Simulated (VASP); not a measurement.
# CuO (Cc) in VASP: reference runs, part 2 of 2

VASP 6.6.1.

**3. Single point, PBE (atoms moved at random, drawn with an rms of 0.05 Å)**

The input, INCAR:

```
SYSTEM = CuO
PREC     = Accurate       ! precision mode
ENCUT    = 520            ! plane-wave cutoff, eV
EDIFF    = 1E-7           ! SCF threshold, eV
ISMEAR   = -1             ! smearing method
SIGMA    = 0.05           ! smearing width, eV
LREAL    = .False.        ! projectors in reciprocal space
LASPH    = .True.         ! aspherical terms in the spheres
NELM     = 100            ! most SCF steps
ALGO     = Normal         ! electronic algorithm
ISIF     = 2              ! what is computed and relaxed
LWAVE    = .False.        ! write WAVECAR
LCHARG   = .False.        ! write CHGCAR
GGA      = PE             ! functional
NBANDS   = 25             ! bands
```

The input, KPOINTS:

```
regular mesh
0
Gamma
  10 10 5
  0 0 0
```

The input, POSCAR:

```
CuO
1.0
    2.3446497600     -1.7133998200      0.0000000000
    2.3446497600      1.7133998200      0.0000000000
   -0.8605499100      0.0000000000      5.0594394800
Cu O
2 2
Direct
    0.0121020000      0.4836040000     -0.0047640000
    0.5051430000      0.0074150000      0.4972770000
    0.5659180000      0.4117250000      0.2609880000
    0.4105470000      0.5798770000      0.7581400000
```

Potentials or basis: VASP PAW PBE potentials, release 64 (Cu, O).

On the command line:

```sh
$ cat potpaw_PBE.64/Cu/POTCAR potpaw_PBE.64/O/POTCAR > POTCAR
$ mpirun -np 1 vasp_std > vasp.out
```

OUTCAR:

```text
SYSTEM = CuO
   PREC = Accurate
   ENCUT = 520
   EDIFF = 1E-7
   ISMEAR = -1
   LREAL = .False.
   LASPH = .True.
   NELM = 100
   ISIF = 2
   GGA = PE

 ion  position               nearest neighbor table
   1  0.012  0.484  0.995-   4 1.89   3 1.94   4 1.96   3 2.07
   2  0.505  0.007  0.497-   3 1.86   3 1.95   4 1.96   4 2.04
   3  0.566  0.412  0.261-   2 1.86   1 1.94   2 1.95   1 2.07
   4  0.411  0.580  0.758-   1 1.89   1 1.96   2 1.96   2 2.04

  LATTYP: Found a base centered monoclinic cell.
 ALAT       =     4.6892995200
 B/A-ratio  =     0.7307700490
 C/A-ratio  =     1.0944283419
 COS(beta)  =    -0.1676798045

  Lattice vectors:

 A1 = (   2.3446497600,  -1.7133998200,   0.0000000000)
 A2 = (   2.3446497600,   1.7133998200,   0.0000000000)
 A3 = (  -0.8605499100,   0.0000000000,   5.0594394800)

Analysis of symmetry for initial positions (statically):
=====================================================================
 Subroutine PRICEL returns:
 Original cell was already a primitive cell.

 Routine SETGRP: Setting up the symmetry group for a
 base centered monoclinic supercell.

 Subroutine GETGRP returns: Found  1 space group operations
 (whereof  1 operations were pure point group operations)
 out of a pool of  4 trial point group operations.

The static configuration has the point symmetry C_1 .

Analysis of symmetry for dynamics (positions and initial velocities):
=====================================================================
 Subroutine PRICEL returns:
 Original cell was already a primitive cell.

 Routine SETGRP: Setting up the symmetry group for a
 base centered monoclinic supercell.

 Subroutine GETGRP returns: Found  1 space group operations
 (whereof  1 operations were pure point group operations)
 out of a pool of  4 trial point group operations.

The dynamic configuration has the point symmetry C_1 .

 Subroutine INISYM returns: Found  1 space group operations
 (whereof  1 operations are pure point group operations),
[... 119 lines left out ...]
     AMIX     =   0.40;   BMIX     =  1.00
     AMIX_MAG =   1.60;   BMIX_MAG =  1.00
  volume/ion in A,a.u.               =      10.16        68.58
  Fermi-wavevector in a.u.,A,eV,Ry     =   1.542451  2.914810 32.370379  2.379156
  Thomas-Fermi vector in A             =   2.648254
   LORBIT       =      0    0 simple, 1 ext, 2 COOP (PROOUT), +10 PAW based schemes
   GGA     = PE    functional components
   LHFCALC =     F    Hartree Fock is set to
   AEXX    =    0.0000 exact exchange contribution
   IVDW    =     0    specifies the selected vdW correction
   LEPSILON=     F    determine dielectric tensor
   LRPA    =     F    only Hartree local field effects (RPA)
 non-spin polarized calculation
  energy-cutoff  :      520.00
  volume of cell :       40.65
 maximum number of plane-waves:      1129
 NGX is ok and might be reduce to    24
   NGX = 11   NGY = 11   NGZ = 19

 number of electron      34.0000004 magnetization

 Free energy of the ion-electron system (eV)
  ---------------------------------------------------
  ext. energy  EPLUGINS =         0.00000000
  ---------------------------------------------------
  free energy    TOTEN  =       -19.42120015 eV

  energy without entropy =      -19.40214168  energy(sigma->0) =      -19.41167092

 E-fermi :   5.6785     XC(G=0): -11.8957

 val. band max:        5.6784252433   @ k =  -0.2000   0.4000  -0.4000
 cond. band min:       5.6805639999   @ k =  -0.2000  -0.4000  -0.4000
 fundamental gap:      0.0021387565
 Fermi energy:         5.6785082523

 k-point     1 :       0.0000    0.0000    0.0000
  band No.  band energies     occupation
      1     -14.2409      2.00000
      2     -12.9287      2.00000
      3      -2.4452      2.00000
      4       0.1075      2.00000
      5       0.4822      2.00000
      6       2.0997      2.00000
[... 661 lines left out ...]
     24      19.0423      0.00000
     25      20.5695      0.00000

 [... further k-points ...]

------------------------ aborting loop because EDIFF is reached ----------------------------------------

  FORCE on cell =-STRESS in cart. coord.  units (eV):
  Direction    XX          YY          ZZ          XY          YZ          ZX
  --------------------------------------------------------------------------------------
  -------------------------------------------------------------------------------------
  Total        2.0077451      1.8568704      1.8026938      0.0872010     -0.1614055     -0.7373191
  in kB       79.1316225     73.1851697     71.0498971      3.4368705     -6.3615030    -29.0600929
  external PRESSURE =      74.4555631 kB  Pullay stress =       0.0000000 kB

 VOLUME and BASIS-vectors are now :
 -----------------------------------------------------------------------------
  energy-cutoff  :      520.00
  volume of cell :       40.65
      direct lattice vectors                 reciprocal lattice vectors
     2.344649760 -1.713399820  0.000000000     0.213251467 -0.291817470  0.036271514
     2.344649760  1.713399820  0.000000000     0.213251467  0.291817470  0.036271514
    -0.860549910  0.000000000  5.059439480     0.000000000  0.000000000  0.197650353

 POSITION                                       TOTAL-FORCE (eV/Angst)
 -----------------------------------------------------------------------------------
      0.30581      0.80787      5.03534        -0.728573      0.491935      0.706659
      0.77384     -0.85281      2.51594        -0.919374     -0.308080      0.834372
      2.06764     -0.26419      1.32045         0.941053      0.219376     -0.908544
      1.66978      0.29013      3.83576         0.706895     -0.403230     -0.632487
 -----------------------------------------------------------------------------------
    total drift:                               -0.000952     -0.000447     -0.001130

  FREE ENERGIE OF THE ION-ELECTRON SYSTEM (eV)
  ---------------------------------------------------
  free  energy   TOTEN  =       -19.4212001541 eV

  energy  without entropy=      -19.4021416841  energy(sigma->0) =      -19.41167092
```

stdout:

```text
POSCAR found type information on POSCAR CuO
 POSCAR found :  2 types and       4 ions
 scaLAPACK will be used
 LDA part: xc-table for (Slater+PW92), standard interpolation
 POSCAR, INCAR and KPOINTS ok, starting setup
 FFT: planning ... GRIDC
 FFT: planning ... GRID_SOFT
 FFT: planning ... GRID
 WAVECAR not read
 entering main loop
```

It took 2.7 min on 1 thread of Intel Xeon 6975P-C (Granite Rapids), shared host; peak memory 0.32 GiB.

What came out:

| Item | Value |
| --- | --- |
| Free energy | -19.4212 eV |
| Pressure | 7.4 GPa |
| Largest force | 1.326 eV/Å |
| Band gap on the k mesh | none (metal or under the smearing width) |

Forces on the atoms (eV/Å):
```
Cu  -0.729  0.492  0.707
Cu  -0.919 -0.308  0.834
O    0.941  0.219 -0.909
O    0.707 -0.403 -0.632
```

Caveat: the run has no spin polarisation; semilocal functionals often make such compounds metallic where correlation or magnetic order opens a gap, which also shifts bond lengths.
